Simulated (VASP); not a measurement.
# C: surface energy

C, slab, 20 atoms in the cell. PBE; PAW potentials C (PBE set).

Crystal: C, Fd-3m; Vacuum (Å): 12; k-point spacing in the plane (1/Å): 0.35; Face: (1 0 0); Atomic planes: 20; Free planes on each face: 9; Starting cell: bulk cell relaxed first with the same functional.

## Input

INCAR.step1:
```
ALGO = Normal
EDIFF = 1E-7
ENCUT = 600
GGA = PE
ISMEAR = 0
KPAR = 8
LASPH = True
LCHARG = False
LREAL = False
LWAVE = False
NELM = 120
PREC = Accurate
SIGMA = 0.05
```

INCAR.step3, as INCAR.step1 but for:
```
+ DIPOL = 0.5 0.5 0.5
+ EDIFFG = -0.005
+ IBRION = 2
+ IDIPOL = 3
+ ISIF = 2
+ LDIPOL = True
+ LVACPOTAV = True
+ LVHAR = True
+ NSW = 80
```

KPOINTS.step1:
```
Automatic mesh
0
Gamma
  8 8 30
  0 0 0
```

KPOINTS.step2:
```
Automatic mesh
0
Gamma
  8 8 1
  0 0 0
```

POSCAR.step1:
```
C
1.0
    2.5254851641      0.0000000000      0.0000000000
    0.0000000000      2.5254851641      0.0000000000
    1.2627425821      1.2627425821      1.7857876854
C
2
Direct
    0.2500000000      0.7500000000      0.5000000000
    0.0000000000      0.0000000000      0.0000000000
```

POSCAR.step2:
```
C
1.0
    2.5254851641      0.0000000000      0.0000000000
    0.0000000000      2.5254851641      0.0000000000
    0.0000000000      0.0000000000     28.9649830126
C
20
Direct
    0.3750000000      0.8750000000      0.2071466777
    0.3750000000      0.3750000000      0.2379733432
    0.8750000000      0.3750000000      0.2688000087
    0.8750000000      0.8750000000      0.2996266743
    0.3750000000      0.8750000000      0.3304533398
    0.3750000001      0.3750000001      0.3612800053
    0.8750000001      0.3750000001      0.3921066708
    0.8750000001      0.8750000001      0.4229333363
    0.3750000001      0.8750000001      0.4537600018
    0.3750000001      0.3750000001      0.4845866673
    0.8750000001      0.3750000001      0.5154133327
    0.8750000001      0.8750000001      0.5462399982
    0.3750000001      0.8750000001      0.5770666637
    0.3750000001      0.3750000001      0.6078933292
    0.8750000001      0.3750000001      0.6387199947
    0.8750000002      0.8750000002      0.6695466602
    0.3750000002      0.8750000002      0.7003733257
    0.3750000002      0.3750000002      0.7311999913
    0.8750000002      0.3750000002      0.7620266568
    0.8750000002      0.8750000002      0.7928533223
```

POSCAR.step3:
```
C
1.0
    2.5254851641      0.0000000000      0.0000000000
    0.0000000000      2.5254851641      0.0000000000
    0.0000000000      0.0000000000     28.9649830126
C
20
Selective dynamics
Direct
    0.3750000000      0.8750000000      0.2071466777  T T T
    0.3750000000      0.3750000000      0.2379733432  T T T
    0.8750000000      0.3750000000      0.2688000087  T T T
    0.8750000000      0.8750000000      0.2996266743  T T T
    0.3750000000      0.8750000000      0.3304533398  T T T
    0.3750000001      0.3750000001      0.3612800053  T T T
    0.8750000001      0.3750000001      0.3921066708  T T T
    0.8750000001      0.8750000001      0.4229333363  T T T
    0.3750000001      0.8750000001      0.4537600018  T T T
    0.3750000001      0.3750000001      0.4845866673  F F F
    0.8750000001      0.3750000001      0.5154133327  F F F
    0.8750000001      0.8750000001      0.5462399982  T T T
    0.3750000001      0.8750000001      0.5770666637  T T T
    0.3750000001      0.3750000001      0.6078933292  T T T
    0.8750000001      0.3750000001      0.6387199947  T T T
    0.8750000002      0.8750000002      0.6695466602  T T T
    0.3750000002      0.8750000002      0.7003733257  T T T
    0.3750000002      0.3750000002      0.7311999913  T T T
    0.8750000002      0.3750000002      0.7620266568  T T T
    0.8750000002      0.8750000002      0.7928533223  T T T
```

Commands (each step's output is kept before the next begins):
```
cat potpaw_PBE.64/C/POTCAR > POTCAR
cp INCAR.step1 INCAR
cp KPOINTS.step1 KPOINTS
cp POSCAR.step1 POSCAR
mpirun -np 8 vasp_std > vasp.out
rm WAVECAR CHG
cp KPOINTS.step2 KPOINTS
cp POSCAR.step2 POSCAR
mpirun -np 8 vasp_std > vasp.out
rm WAVECAR CHG
cp INCAR.step3 INCAR
cp POSCAR.step3 POSCAR
mpirun -np 8 vasp_std > vasp.out
```

## Result

- Surface energy (J/m²): 8.46
- Surface energy, atoms not relaxed (J/m²): 8.75
- Work function, upper and lower face (eV): 7.33, 7.33

Work function: 7.33 eV on both faces.

Spacings from the top against the bulk: -11.4 %, +3.9 %, -1.1 %.

Limits: the face keeps the bulk's surface cell, so it can't reconstruct.

VASP 6.6.1 took 564 s on 8 cores (Intel Xeon 6975P-C (Granite Rapids)), a shared host.
